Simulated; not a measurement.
# EuGe2 (P6/mmm): other levels of theory at one geometry

An exercise on one series of results from a longer session: the logs are not shown, and one member is left open.

Method: DFT at several levels, plane waves, PAW.

4 further runs of the same task are left out: 3 that didn't finish, 1 set aside as unsound or not needed. Runs told in other sessions of the task aren't counted.

## The system as given

The structure is hexagonal, space group P6/mmm (No. 191). Conventional cell: a = 4.417 Å, b = 4.417 Å, c = 4.215 Å, α = 90.00°, β = 90.00°, γ = 120.00°. Around Eu (site symmetry 6/mmm) lie 12 Ge at 3.31 Å. Ge (site symmetry -6m2) is surrounded by 3 Ge at 2.55 Å and 6 Eu at 3.31 Å.

Coordinates:

```
Eu Ge
1.0
     4.41708    0.00000    0.00000
    -2.20854    3.82530    0.00000
     0.00000    0.00000    4.21458
Eu Ge
1 2
Direct
  0.00000 0.00000 0.00000
  0.66667 0.33333 0.49964
  0.33333 0.66667 0.50036
```

This cell comes from an earlier session at PBE: 23.737 Å³/atom at -0.01 GPa, on a 10×10×8 mesh, a metal on this mesh, spin moments in the atoms' spheres Eu 6.73 μB.

Levels to run: r²SCAN; PBEsol; LDA. Hardware: 2 threads of Arm Neoverse V1, shared host.

Set-up of the first run:

input.yaml

```yaml
crystal:
  lattice:
    - [4.4170788154, 0.0, 0.0]
    - [-2.2085394077, 3.8253024647, 0.0]
    - [0.0, 0.0, 4.214575887]
  atoms:
    - { symbol: Eu, position: [0.0, 0.0, 0.0], spin: 7.0 }
    - { symbol: Ge, position: [0.6666666667, 0.3333333333, 0.4996392394] }
    - { symbol: Ge, position: [0.3333333333, 0.6666666667, 0.5003607606] }
basis:
  ecutwfc: 500
  ecutrho_ratio: 4
kpoints:
  mp_grid: { grid: [10, 10, 8] }
hamiltonian:
  xc: r2scan
scf:
  occupations: { method: gaussian, width: 0.05 }
output:
  forces: true
  stress: true
  eigenvalues: true
  populations: true
  hubbard: { sites: [{ species: Eu, l: f }] }
  write_density: true
  write_potential: true
  elf: true
  volumetric_format: npy
magnetization:
  spin_polarized: true
```

Run with:

```
> dft run input.yaml --threads 2 --pin off --max-ram 2662MiB --backend cpu --events-out ev --progress --plain --runs-dir out
```

Steps of the session up to this table: r²SCAN; PBEsol; LDA.

One of the session's tables, all rows but one given; the rest of the session is left out.

| level | pressure (GPa) | largest spin moment (μB) |
| --- | --- | --- |
| PBE | 0.0 | 6.73 |
| LDA | -5.1 | 6.72 |
| PBEsol | -3.1 | 6.72 |
| r²SCAN | ? | ? |

Q: Estimate the row for r²SCAN from the others.

As computed: pressure (GPa): -0.9; largest spin moment (μB): 6.79. In the column «pressure (GPa)» it lies between PBEsol (-3.1) and PBE (0.0).

The pressure runs from -5.1 GPa (LDA) to 0.0 GPa (PBE); a negative pressure means that level wants a smaller cell, a positive one a larger cell. Total energies of different levels have different zeros and can't be compared.

Limits of these values: Warnings in the runs' records: stability check not made.

Cost: 4 timed runs behind this (inputs of 3 atoms) took 18 to 74 s of wall time each, on 2 threads of Arm Neoverse V1. For example: PBEsol single point, 18 s; LDA single point, 20 s; r2SCAN single point, 74 s. This isn't a like-for-like benchmark. The machines were shared, and the program was a development build.
